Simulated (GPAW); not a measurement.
Write an ASE script for GPAW 26.7.0 that does the following.

* Task: relaxation of cell and atoms
* Functional: revPBE
* Dispersion: D4
* Potentials or basis: the program's PAW data sets (release 1.2.1) made for this functional
* Cutoff: 600 eV
* Basis: pw
* k mesh: 7 × 7 × 7
* Occupations: fermi-dirac, width 0.05 eV
* Spin: no spin polarisation
* Target pressure: 20 GPa
* Maxiter: 150
* Optimizer: LBFGS
* Fmax: 0.02 eV/Å
* Max steps: 40
* Target pressure: 20 GPa
* Convergence: density=1e-05 forces=0.0001

The structure of TePb lies in TePb.xyz:

```xyz
2
Lattice="0.0000000000 3.2310000000 3.2310000000 3.2310000000 0.0000000000 3.2310000000 3.2310000000 3.2310000000 0.0000000000" Properties=species:S:1:pos:R:3 pbc="T T T"
Pb     0.0000000000      0.0000000000      0.0000000000
Te     3.2310000000      3.2310000000      3.2310000000
```

One way to write it, as run:

run.py

```python
from ase.calculators.mixing import SumCalculator
from ase.filters import FrechetCellFilter
from ase.io import read, write
from ase.optimize import LBFGS
from ase.units import GPa
from dftd4.ase import DFTD4
from gpaw import GPAW, PW

atoms = read('TePb.xyz')

calc = GPAW(mode=PW(600),
            xc='revPBE',
            kpts={'size': (7, 7, 7), 'gamma': True},
            occupations={'name': 'fermi-dirac', 'width': 0.05},
            nbands=19,
            convergence={'density': 1e-05, 'forces': 0.0001},
            maxiter=150,
            txt='gpaw.txt')
atoms.calc = SumCalculator([calc, DFTD4(method='revpbe')])
opt = LBFGS(FrechetCellFilter(atoms, scalar_pressure=20 * GPa), trajectory='relax.traj', logfile='-')
done = opt.run(fmax=0.02, steps=40)
calc.write('gs.gpw')
write('result.traj', atoms)
print('Converged:', done)
print('Cell:', atoms.cell.cellpar().round(4))
print('Volume:', round(atoms.get_volume(), 4))
print(atoms.get_scaled_positions().round(5))
```

Potentials or basis: the program's PAW data sets (release 1.2.1) made for this functional, pw.

Launch:

```bash
$ OMP_NUM_THREADS=1 python run.py
```

It gave:

```json
{"Relaxed volume": "25.91 Å³/atom", "Relaxed cell": "a = 4.185 Å, b = 4.185 Å, c = 4.185 Å, α = 60.00°, β = 60.00°, γ = 60.00°", "Space group after relaxing (to 0.05 Å)": "Fm-3m (No. 225)", "Energy change on relaxing (the enthalpy is what falls)": "+379.3 meV/atom", "Ionic steps": "5", "Pressure after relaxing": "20.0 GPa", "Dispersion energy per atom": "-0.845 eV"}
```

Caveat: the real-space grid changes only in steps as the cell moves; the volume moved by over 15 % at a fixed basis, so the end points are rough.

Wall time 2.4 min on 1 thread of Arm Neoverse V1 (shared host), peak memory 0.25 GiB.
